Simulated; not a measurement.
All numbers below come from DFT PBE, scalar-relativistic, plane waves, PAW. All cells share a 420 eV cutoff and Γ-centred k meshes spaced at most about 0.3 Å⁻¹ (about 0.25 or finer for metals, 2π included). Spin is collinear in cells that carry moments; the others ran without spin or lost their moments.

All energies are static (0 K, no zero-point motion).

Question: Order these relaxed structures of CoSn2 by energy, lowest first, with the energy over the lowest of them.
A.
(no moments)
```cif
data_structure
_symmetry_space_group_name_H-M 'I4/mmm'
_symmetry_Int_Tables_number 139
_cell_length_a 6.1768
_cell_length_b 6.1768
_cell_length_c 6.4537
_cell_angle_alpha 90.000
_cell_angle_beta 90.000
_cell_angle_gamma 90.000
_cell_volume 246.23
loop_
_atom_site_label
_atom_site_type_symbol
_atom_site_symmetry_multiplicity
_atom_site_Wyckoff_symbol
_atom_site_fract_x
_atom_site_fract_y
_atom_site_fract_z
_atom_site_occupancy
Co1 Co 4 e 0.00000 0.00000 0.78539 1
Sn1 Sn 8 h 0.26004 0.26004 0.00000 1
```

B.
(parallel moments up to 1.9 μB)
```cif
data_structure
_symmetry_space_group_name_H-M 'P6/mmm'
_symmetry_Int_Tables_number 191
_cell_length_a 5.0935
_cell_length_b 5.0935
_cell_length_c 2.9217
_cell_angle_alpha 90.000
_cell_angle_beta 90.000
_cell_angle_gamma 120.000
_cell_volume 65.64
loop_
_atom_site_label
_atom_site_type_symbol
_atom_site_symmetry_multiplicity
_atom_site_Wyckoff_symbol
_atom_site_fract_x
_atom_site_fract_y
_atom_site_fract_z
_atom_site_occupancy
Sn1 Sn 2 d 0.33333 0.66667 0.50000 1
Co1 Co 1 a 0.00000 0.00000 0.00000 1
```

Answer: A (0 meV/atom), B (504 meV/atom). Forms: A I4/mmm; B P6/mmm. Counting all near atoms (those within 1.25 times the shortest distance at each site; a plus sign parts nearer from farther groups): A has Co 9, Sn 10; B has Co 2+12, Sn 5+6. Both come from invented guesses. The lowest form computed isn't among them: it has space group I4/mcm (No. 140), 18.6 Å³/atom, is reached from a cell as deposited in COD and lies 206 meV/atom below the best shown. Even the lowest of the cells shown lies +0.17 eV/atom against the elements.

Another magnetic order may lie lower. Cells relaxed within their symmetry can be saddle points. Some structure types and database cells were kept out of the candidates from the start, so a known form may be missing.
